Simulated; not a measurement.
**ZrH: pressure against volume**

ZrH, P4_2/mmc, a = 3.243 Å, c = 4.982 Å. The structure is a COD entry; whether it is the stable form wasn't checked. The program: r2SCAN, PAW, 500 eV, Γ-centred 14×14×8 mesh on 4 atoms, Gaussian smearing 0.10 eV; no spin polarisation. Shape and atoms are relaxed at each volume; pressure is positive in compression.

| V (Å³/atom) | P (GPa) |
| --- | --- |
| 11.528 | ? |
| 11.921 | 13.20 |
| 12.314 | 8.16 |
| 12.707 | 3.79 |
| 13.100 | 0.00 |
| 13.493 | -3.30 |
| 13.886 | -6.18 |
| 14.410 | -9.46 |

Task: Take V0 = 13.100 Å³/atom, fit the third-order Birch–Murnaghan form to the other rows, and predict the missing pressure.

Result: With the Eulerian strain f = ½[(V0/V)^(2/3) − 1] and y = P/[3f(1 + 2f)^(5/2)], the form is the line y = B0 + 1.5 B0 (B0′ − 4) f. Rows (f, y): 0.03245, 115.9; 0.02106, 116.5; 0.01026, 117.0; -0.00976, 118.4; -0.01905, 119.2; -0.03078, 120.1. Means f = 0.0006967, y = 117.85; Σ(Δf)² = 0.003004, ΣΔfΔy = -0.2008; the slope is their ratio. y = 117.9 − 66.82 f GPa, so B0 = 117.9 GPa and B0′ = 4 + 2 × (-66.82)/(3 × 117.9) = 3.62. At V = 11.528, f = 0.04448, y = 114.93 and P = 18.98 GPa. The run gave 19.01 GPa, so the fit is 0.03 GPa too low, a small miss on the scale of the series.

Wall time of the runs with 4 atoms in the input, where recorded: r2SCAN fixed-volume relaxation (7 runs), 66 to 94 s each; r2SCAN cell relaxation, 1.7 min. They ran on one thread of Arm Neoverse V1. This isn't a like-for-like benchmark. The hosts were shared, and the program was a development build.
